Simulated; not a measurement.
Crystal: AlGaAs2.

```xyz
4
Lattice="2.0057 1.1580 6.5459 -2.0057 1.1580 6.5459 0.0000 -2.3159 6.5459" Properties=species:S:1:pos:R:3 pbc="T T T"
As    0.0000    0.0000    7.3588
As    0.0000    0.0000   17.1860
Ga    0.0000    0.0000    9.8163
Al    0.0000    0.0000    0.0047
```

The cell comes from a database or a generator and needn't be the stable form of this composition.

| Property | Result |
| --- | --- |
| Program | unnamed code |
| Task | single point |
| Functional | PBEsol |
| Potentials or basis | built-in PAW |
| Cutoff | 420 eV (not typed: the program's choice for these potentials) |
| k mesh | 8 × 8 × 8 |
| Occupations | fermi-dirac, width 0.05 eV |
| Spin | no spin polarisation |

On this cell: pressure -0.1 GPa; largest force 0.040 eV/Å; band gap on the k mesh 0.81 eV, direct.

The same run follows on a disturbed copy (atoms moved at random, drawn with an rms of 0.05 Å):

```
As Ga Al
1.0
     2.00566    1.15797    6.54588
    -2.00566    1.15797    6.54588
     0.00000   -2.31594    6.54588
As Ga Al
2 1 1
Cartesian
  -0.0090 0.0324 7.3570
  -0.0488 0.0083 17.1599
  0.0251 -0.0088 9.8493
  0.0397 0.0047 -0.0280
```

What does the disturbed cell give?

The energy moves by +14.6 meV/atom; pressure 0.0 GPa; largest force 0.917 eV/Å; band gap on the k mesh 0.56 eV, direct.

Forces on the atoms (eV/Å):
```
As   0.456 -0.278  0.068
As   0.748 -0.211  0.217
Ga  -0.716  0.229 -0.524
Al  -0.488  0.260  0.239
```

Stress tensor (GPa, compression positive):
```
 0.79 -1.42  1.02
-1.42 -0.32 -0.42
 1.02 -0.42 -0.45
```

Caveats: the PAW data sets come from PBE, with cores solved anew for the run's functional, which leaves a small shift of forces and pressure.

A k mesh can miss the band edges.

Timing: of two timed runs behind this (PBEsol single point; inputs of 4 atoms), the shorter needed 19 s of wall time and the longer 52 s, on one thread of Intel Xeon at 2.3 GHz. Launch command: `dft run input.yaml --threads 1 --pin off --max-ram 3584MiB --backend cpu --events-out ev --progress --plain --runs-dir out`. The hosts were shared, and the program was a development build.
